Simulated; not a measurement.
The calculation used DFT PBE, scalar-relativistic, plane waves, PAW. All cells share a 420 eV cutoff and Γ-centred k meshes spaced at most about 0.3 Å⁻¹ (about 0.25 or finer for metals, 2π included). No spin polarisation.

Each guess is relaxed in cell and atoms at zero pressure, on a coarse mesh first where it starts far from rest and then on a converged one. The steps can't lower the symmetry of the start, but it can rise. Energies are static (0 K, no zero-point motion).

Two unrelaxed guesses for NbB2:

Guess 1.

```yaml
crystal:
  lattice:
    - [4.19541, 0.00000, 0.00000]
    - [-2.09770, 3.63333, 0.00000]
    - [0.00000, 0.00000, 4.63954]
  atoms:
    - { symbol: Nb, position: [0.33333, 0.66667, 0.00000] }
    - { symbol: Nb, position: [0.00000, 0.00000, 0.50000] }
    - { symbol: B, position: [0.33333, 0.66667, 0.37569] }
    - { symbol: B, position: [0.33333, 0.66667, 0.62431] }
    - { symbol: B, position: [0.66667, 0.33333, 0.62351] }
    - { symbol: B, position: [0.66667, 0.33333, 0.37649] }
```

Guess 2.

```yaml
crystal:
  lattice:
    - [3.58507, 0.00000, 0.00000]
    - [-1.79253, 3.10476, 0.00000]
    - [0.00000, 0.00000, 5.79455]
  atoms:
    - { symbol: Nb, position: [0.00000, 0.00000, 0.25000] }
    - { symbol: Nb, position: [0.00000, 0.00000, 0.75000] }
    - { symbol: B, position: [0.33333, 0.66667, 0.04106] }
    - { symbol: B, position: [0.66667, 0.33333, 0.54106] }
    - { symbol: B, position: [0.33333, 0.66667, 0.45894] }
    - { symbol: B, position: [0.66667, 0.33333, 0.95894] }
```

Task: Do they relax into the same structure? If not, which is lower?

Result: No. Guess 2 ends lower, by 0.38 eV/atom. Guess 1: P-6m2 at 11.8 Å³/atom → P-6m2 at 10.1 Å³/atom; Guess 2: P6_3/mmc at 10.7 Å³/atom → P6/mmm (AlB2 type) at 9.3 Å³/atom. Counting B atoms around Nb (those within 1.25 times the shortest such distance or 1.15 times the sum of covalent radii; a plus sign parts nearer from farther groups; a slash parts the counts of unlike sites), the end of guess 1 has Nb 2+6/6+6 and the end of guess 2 has Nb 12. The end of guess 1 and the end of guess 2 both hold B–B nets. End of guess 1. Conventional cell: a = 3.020 Å, c = 7.695 Å. Nb on its first site is surrounded by 2 B at 2.24 Å and 6 B at 2.60 Å; Nb on its second site has 6 B at 2.37 Å and 6 B at 2.59 Å; B on its first site is surrounded by 3 B at 1.77 Å, 1 Nb at 2.24 Å and 3 Nb at 2.37 Å; 1 more site not described. End of guess 2. Conventional cell: a = 3.108 Å, c = 3.329 Å. Around Nb lie 12 B at 2.45 Å; around B lie 3 B at 1.79 Å and 6 Nb at 2.45 Å.

Cells without such a test can be saddle points. Shaken at random and relaxed again, the end of guess 2 came back.
